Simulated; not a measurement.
# Li2CO3 — ¹⁷O NMR of the central transition

Cell: an entry of the Crystallography Open Database (COD) whose atoms were relaxed with PBE, the cell held.

Space group C2/c (No. 15); a = 8.3900, b = 5.0000, c = 6.2100 Å, β = 114.50°.

```csv
site,Wyckoff,site symmetry,x,y,z
Li,8f,1,0.6973,0.9483,0.8360
C,4e,2,0.5000,0.5658,0.2500
O7,8f,1,0.1468,0.9352,0.3133
O11,4e,2,0.5000,0.8220,0.2500
```

One atom of each set is listed; the run and its k-mesh use a cell of 12 atoms with edges of 4.88, 4.88, 6.21 Å.

Method: Kohn–Sham DFT, PBE, plane waves and PAW, scalar-relativistic, 420 eV cutoff, Γ-centred 5×5×4 k-points, Fermi–Dirac smearing 0.02 eV.

¹⁷O has I = 5/2 and Q = -25.58 mb (Pyykkö 2018); at 21.1 T its Larmor frequency is ν₀ = 121.8 MHz. Only the quadrupole interaction is simulated: positions count from each site's isotropic chemical shift, and J coupling is left out, as are shift anisotropy and dipolar coupling, which fast spinning averages.

(1) Simulate the second-order pattern (fast magic-angle spinning, Gaussian broadening 0.5 kHz) of site O7 (1 C at 1.30 Å, 3 Li at 1.96–2.02 Å; also 2 Li at 3.11–3.26 Å).

## Answers

(1) The calculation gives C_Q = -7.76 MHz and η = 0.88, so ν_Q = 1.16 MHz and the centre of gravity lies at -30.6 ppm (-3.72 kHz).

(offset (kHz), height): (-8.816, 0), (-8.516, 2), (-8.215, 7), (-7.915, 13), (-7.614, 18), (-7.314, 19), (-7.014, 20), (-6.713, 21), (-6.413, 23), (-6.112, 24), (-5.812, 26), (-5.512, 28), (-5.211, 31), (-4.911, 40), (-4.610, 67), (-4.310, 95), (-4.010, 100), (-3.709, 93), (-3.409, 75), (-3.108, 60), (-2.808, 52), (-2.507, 47), (-2.207, 42), (-1.907, 39), (-1.606, 37), (-1.306, 34), (-1.005, 32), (-0.705, 31), (-0.405, 28), (-0.104, 19), (0.196, 5), (0.497, 0)

The relaxation (5 steps) took 31 s of wall time (31 s of CPU time) and 0.44 GiB at its peak, on 1 thread of Arm Neoverse V2 (aarch64; 8 cores open to the job, memory cap 2.5 GiB, no GPU), a shared host with a load of 1.2 a core.
